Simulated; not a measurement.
**C interstitial in SiC**

Theory: DFT PBE, scalar-relativistic, plane waves, PAW. Run with 420 eV cutoff, 2×2×2 k-mesh, shifted by half a step, Gaussian smearing of 0.01 eV, collinear spin in charge +1, +3 alone.

Host crystal, relaxed:

```
Si C
1.0
     3.09194    0.00000    0.00000
    -1.54597    2.67770    0.00000
     0.00000    0.00000    5.07429
Si C
2 2
Direct
  0.33333 0.66667 0.49958
  0.66667 0.33333 0.99958
  0.33333 0.66667 0.87542
  0.66667 0.33333 0.37542
```

Supercell of 36 atoms, rows in host cell vectors: 1 2 1; -2 -1 1; 1 -1 1. Atoms relax at the host's cell from a start displaced at random by 0.06 Å near the defect, so other minima may exist. The cell is small, so energies carry finite-size errors of tenths of an eV. The host's Kohn–Sham gap is 2.31 eV.

Starting moments were lost in some runs.

Defect: C interstitial at (0.000, 0.000, 0.167) of the host cell, charge +2.

Q: Give the relaxed supercell.

A:
```
Si C
1.0
     0.00000    5.35539    5.07429
    -4.63790   -2.67770    5.07429
     4.63790   -2.67770    5.07429
Si C
18 19
Direct
  0.39445 0.71780 0.38467
  0.72635 0.71486 0.05100
  0.39197 0.38506 0.71867
  0.39147 0.04972 0.05103
  0.70149 0.40575 0.41458
  0.06170 0.71534 0.71869
  0.07844 0.40182 0.02521
  0.72420 0.04757 0.71246
  0.08238 0.02483 0.41463
  0.44961 0.77297 0.77299
  0.78229 0.77709 0.43685
  0.45052 0.43903 0.10587
  0.45375 0.10566 0.43683
  0.78123 0.44008 0.77271
  0.11567 0.77390 0.10588
  0.11634 0.43970 0.43937
  0.76719 0.09057 0.07408
  0.11672 0.10458 0.77274
  0.52020 0.84357 0.50913
  0.85283 0.84179 0.17312
  0.51894 0.50945 0.84298
  0.51842 0.17619 0.17313
  0.85278 0.51736 0.51243
  0.18609 0.84229 0.84301
  0.18578 0.50916 0.17533
  0.85214 0.17550 0.82407
  0.19401 0.17614 0.51245
  0.24145 0.56480 0.56457
  0.57476 0.56353 0.23301
  0.24317 0.22931 0.89573
  0.24015 0.89812 0.23304
  0.56792 0.23012 0.56903
  0.90595 0.56655 0.89570
  0.89912 0.22241 0.33021
  0.57426 0.89763 0.89989
  0.90674 0.89126 0.56906
  0.91131 0.23482 0.15405
```
Around the defect: 1 C at 1.27 Å. The run ended with a moment of 0.00 μB (no spin polarisation).

Wall-clock times, where recorded: PBE single point (36 atoms), 4.4 s on 4 threads of Arm Neoverse V1; PBE relaxation (4 runs, 37 atoms), 39 s to 3.2 min each on 4 threads of Arm Neoverse V2. Launch command: `dft run input.yaml --threads 4 --pin off --max-ram 10240MiB --backend cpu --events-out ev --progress --plain --runs-dir out`. Each time covers all that its run computed. The machines were shared, so the times are rough. The program was a development build.
